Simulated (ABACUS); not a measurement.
Write the native input for ABACUS 3.10.1 that does the following.

| Property | Result |
| --- | --- |
| Task | single point |
| Functional | PBE |
| Potentials or basis | PseudoDojo NC SR 0.4.1 PBE standard |
| Cutoff | 1361 eV |
| Density cutoff | 5442 eV |
| Basis | DZP LCAO (the cutoffs set its grid) |
| k mesh | 9 × 9 × 9 |
| Occupations | fermi-dirac, width 0.05 eV |
| Spin | no spin polarisation |
| Orbital files | Y Y_confined-atom_8au_3s2p2d1f.orb, N N_confined-atom_6au_2s2p1d.orb |
| Radial cutoff of the potentials (pseudo_rcut) | 10 bohr |
| SCF threshold on the density | 1e-07 |
| Max SCF steps | 100 |
| Eigensolver | genelpa |
| Mixing | broyden |
| Mixing share | 0.7 |
| Symmetry key | 1 |
| Bands | 12 |

Crystal: YN.

```
CELL_PARAMETERS angstrom
0.00000 2.43850 2.43850
2.43850 0.00000 2.43850
2.43850 2.43850 0.00000
ATOMIC_POSITIONS crystal
Y 0.01193 0.98222 0.01773
N 0.49027 0.50510 0.50827
```

The cell isn't the ideal one: atoms moved at random, drawn with an rms of 0.05 Å.

One way to write it, as run:

INPUT

```
INPUT_PARAMETERS
suffix              YN
calculation         scf
basis_type          lcao
pseudo_dir          ./
orbital_dir         ./
symmetry            1
dft_functional      pbe
ecutwfc             100
pseudo_rcut         10
nspin               1
nbands              12
ks_solver           genelpa
smearing_method     fd
smearing_sigma      0.00367493
scf_thr             1e-07
scf_nmax            100
mixing_type         broyden
mixing_beta         0.7
cal_force           1
cal_stress          1
out_mul             1
```

STRU

```
ATOMIC_SPECIES
Y 88.9058 Y.upf
N 14.0070 N.upf

NUMERICAL_ORBITAL
Y_confined-atom_8au_3s2p2d1f.orb
N_confined-atom_6au_2s2p1d.orb

LATTICE_CONSTANT
1.8897261246

LATTICE_VECTORS
0.0000000000 2.4385000000 2.4385000000
2.4385000000 0.0000000000 2.4385000000
2.4385000000 2.4385000000 0.0000000000

ATOMIC_POSITIONS
Direct

Y
0.0
1
0.0119270000 -0.0177810000 0.0177320000 1 1 1

N
0.0
1
0.4902740000 0.5050990000 0.5082670000 1 1 1
```

KPT

```
K_POINTS
0
Gamma
9 9 9 0 0 0
```

Potentials or basis: PseudoDojo NC SR 0.4.1 PBE standard, DZP LCAO (the cutoffs set its grid).

Run with:

```bash
$ OMP_NUM_THREADS=1 mpirun -np 4 abacus > log
```

It gave:

```json
{"Pressure": "3.6 GPa", "Largest force": "0.176 eV/Å", "Band gap on the k mesh": "0.33 eV, indirect (least direct gap 0.69 eV)", "Mulliken charges": "Y +0.88; N -0.88 e"}
```

Caveat: the atomic orbitals were generated for these runs and aren't a published set; Mulliken charges move with the basis; an odd mesh through Γ misses points on the zone boundary, where band edges often lie; the basis of atomic orbitals isn't converged, which shifts pressures, moduli and gaps.

Wall time 15 s on 4 MPI ranks on AMD EPYC 7B13 (Zen 3), with other jobs on the host, peak memory 0.52 GiB a rank.
